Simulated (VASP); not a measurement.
**SmP: equation of state with PBE**

Crystal: SmP.

```xyz
2
Lattice="0.0000 2.8800 2.8800 2.8800 0.0000 2.8800 2.8800 2.8800 0.0000" Properties=species:S:1:pos:R:3 pbc="T T T"
Sm    0.0000    0.0000    0.0000
P     2.8800    2.8800    2.8800
```

| Property | Result |
| --- | --- |
| Program | VASP 6.6.1 |
| Task | equation of state |
| Functional | PBE |
| Potentials or basis | VASP PAW PBE potentials, release 64 (Sm, P) |
| Cutoff | 520 eV |
| k mesh | 8 × 8 × 8 |
| Occupations | fermi-dirac, width 0.05 eV |
| Spin | collinear spin, ferromagnetic start |
| Starting moments | [5.0, 0.0] μB |
| Further INCAR settings | ALGO = Normal; EDIFF = 1e-07; NBANDS = 22 |

The equilibrium volume is 24.60 Å³/atom (rough: see the caveat). The bulk modulus is 3485 GPa (rough).

Energy against volume, from the lowest point:
```tsv
volume (Å³/atom)	energy (meV/atom)
22.455	1507.03
22.932	1492.39
23.410	22.54
23.888	10.85
24.366	3.48
24.843	0.00
25.321	12.54
```

All runs of the series together: 33 min on 1 thread of Intel(R) Xeon(R) Platinum 8488C (Sapphire Rapids), on a shared host.

Caveat: the fit is doubtful: noisy points or a state that changes with volume; the magnetic or orbital state may not be the lowest; without U or exact exchange the f levels are misplaced, which can close gaps and shift moments and volumes. The state reached can hang on the start; a lower one may exist.
